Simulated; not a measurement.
CaIrO3: the effect of functional

The system is CaIrO3.

```
Ir Ca O
1.0
     1.57330   -4.93450    0.00000
     1.57330    4.93450    0.00000
     0.00000    0.00000    7.30190
Ir Ca O
2 2 6
Direct
  0.00000 0.00000 0.00000
  0.00000 0.00000 0.50000
  0.75020 0.24980 0.25000
  0.24980 0.75020 0.75000
  0.62760 0.37240 0.55050
  0.37240 0.62760 0.05050
  0.37240 0.62760 0.44950
  0.62760 0.37240 0.94950
  0.07560 0.92440 0.25000
  0.92440 0.07560 0.75000
```

Alike in all runs:

| Item | Value |
| --- | --- |
| Program | unnamed code |
| Task | band structure |
| Potentials or basis | built-in PAW |
| Cutoff | 420 eV (not typed: the program's choice for these potentials) |
| k mesh | 7 × 7 × 3 |
| Occupations | fermi-dirac, width 0.05 eV |
| Spin | no spin polarisation |

Problem. One run gave: pressure -4.0 GPa; largest force 0.38 eV/Å. Which functional did it use?
A. PBEsol
B. PBE
C. LDA

Solution. A.

| functional | pressure (GPa) | largest force (eV/Å) |
| --- | --- | --- |
| LDA | -10.0 | 0.55 |
| PBE | 3.8 | 0.11 |
| PBEsol | -4.0 | 0.38 |

Caveats: the PAW data sets come from PBE, with cores solved anew for the run's functional, which leaves a small shift of forces and pressure (some runs).

Wall-clock times with 10 atoms in the input: PBE band structure, 11 s; LDA band structure, 11 s; PBEsol band structure, 12 s. They ran on 4 threads of Arm Neoverse V2. The times give a sense of scale, and aren't a controlled comparison. The hosts were shared, so the times are rough. The program was a development build.
